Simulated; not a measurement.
**LaF₃ (Na3As-type structure)**

**What was measured.** A cell as deposited of hexagonal LaF3 (space group P6_3/mmc), temperature not stated, from the Crystallography Open Database (1952), has a, c = 4.148, 7.354 Å and 13.70 Å³/atom.

Computed with an electronic-structure code (plane waves, PAW, 420 eV cutoff): PBE, scalar-relativistic, no spin polarisation, Γ-centred 8×8×4 mesh, 0.05 eV Gaussian smearing. The datasets are the program's generated set soft_2.

Space group P6_3/mmc (No. 194). a = 4.198 Å, b = 4.198 Å, c = 7.385 Å, α = 90.00°, β = 90.00°, γ = 120.00°
| atom | site | symmetry | x | y | z |
| --- | --- | --- | --- | --- | --- |
| La | 2c | -6m2 | 0.3333 | 0.6667 | 0.2500 |
| F | 2b | -6m2 | 0.0000 | 0.0000 | 0.2500 |
| F | 4f | 3m. | 0.3333 | 0.6667 | 0.9215 |

The start was a prototype's sites filled with these elements; the Crystallography Open Database holds the compound in this structure.

The cell above was scaled in volume, and shape and atoms were relaxed at each volume within its symmetry. Energies are counted from the cell above.

Cell and atoms are those of this level's equilibrium.

```
V (Å³/atom)  ΔE (meV/atom)  P (GPa)  gap on the mesh (eV)
      13.31           15.9      6.9                  6.08
      13.53            8.2      4.8                  6.01
      13.81            2.0      2.3                  5.91
      14.09            0.0      0.0                  5.81
      14.37            1.8     -2.0                  5.72
      14.65            6.9     -3.8                  5.62
      15.08           20.1     -6.1                  5.49
      15.50           38.7     -8.0                  5.37
```

What do the points give for the equilibrium volume, the bulk modulus and its pressure derivative (third-order Birch–Murnaghan)?

V0 = 14.09 Å³/atom, B0 = 107 GPa, B0′ = 5.0.

B0·V0 = 106.7 GPa × 14.09 Å³ = 9.38 eV/atom sets the scale: near the minimum ΔE ≈ ½ B0 V0 x², with x = V/V0 − 1, and a pressure of 1.1 GPa squeezes the volume by about 1 %. At the ends of the curve: x = −5.5 % predicts 14.2 meV/atom and the run gives 15.9; x = +10.0 % predicts 46.8 meV/atom and the run gives 38.7. The lopsidedness is anharmonic: atoms resist being pushed together more than being pulled apart.

**Comparison.** The computed cell (4.198, 7.385 Å, 14.09 Å³/atom) differs from the database's by +2.9 % in volume, about +0.9 % in length. PBE usually overestimates volumes by a few per cent. The static lattice also lacks zero-point motion and thermal expansion, roughly 0.8 to 2.1 % in volume at 300 K (room temperature assumed) by Grüneisen's rule, γ·3k_BT/(B0·V0) with γ of 1 to 2.5, so its own overestimate is larger than the figure.

Semilocal functionals underestimate band gaps, commonly by a third or more. No spin–orbit coupling, a notable omission for heavy elements.

Wall time of the runs with 8 atoms in the input, where recorded: PBE fixed-volume relaxation (7 runs), 8.8 to 11 s each; PBE single point, 23 s. They ran on 4 threads of Arm Neoverse V1. Launch command: `dft run input.yaml --threads 4 --pin off --max-ram 8192MiB --backend cpu --events-out ev --progress --plain --runs-dir out`. The times give a sense of scale, and aren't a controlled comparison. The hosts were shared, so the times are rough. The program was a development build.
